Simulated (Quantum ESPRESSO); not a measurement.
## CuPd: equation of state with PBEsol

Crystal: CuPd.

```
Pd Cu
1.0
     1.35458    0.78207    4.21895
    -1.35458    0.78207    4.21895
     0.00000   -1.56413    4.21895
Pd Cu
1 1
Direct
  0.50000 0.50000 0.50000
  0.00000 0.00000 0.00000
```

The cell comes from a database or a generator and needn't be the stable form of this composition.

| Property | Result |
| --- | --- |
| Program | Quantum ESPRESSO 7.5 |
| Task | equation of state |
| Functional | PBEsol |
| Potentials or basis | GBRV 1.5 PBEsol |
| Cutoff | 762 eV |
| Density cutoff | 6095 eV |
| k mesh | 11 × 11 × 11 |
| Occupations | fermi-dirac, width 0.05 eV |
| Spin | no spin polarisation |

| Item | Value |
| --- | --- |
| Equilibrium volume | 13.16 Å³/atom |
| Bulk modulus at fixed shape and positions | 186 GPa |
| Pressure derivative of the bulk modulus | 5.3 |

Energy against volume, from the lowest point:
```csv
volume (Å³/atom),energy (meV/atom)
12.604,14.72
12.872,3.72
13.140,0.00
13.408,2.69
13.676,11.03
13.945,24.33
14.213,41.97
```

All runs of the series together: 18 min on 2 threads of Intel(R) Xeon(R) Platinum 8259CL CPU @ 2.50GHz (Skylake/Cascade Lake) (shared host).

Caveat: the cell was scaled at fixed shape and fractional positions, which overstates the stiffness of a crystal with free parameters, most of all of layers and chains.
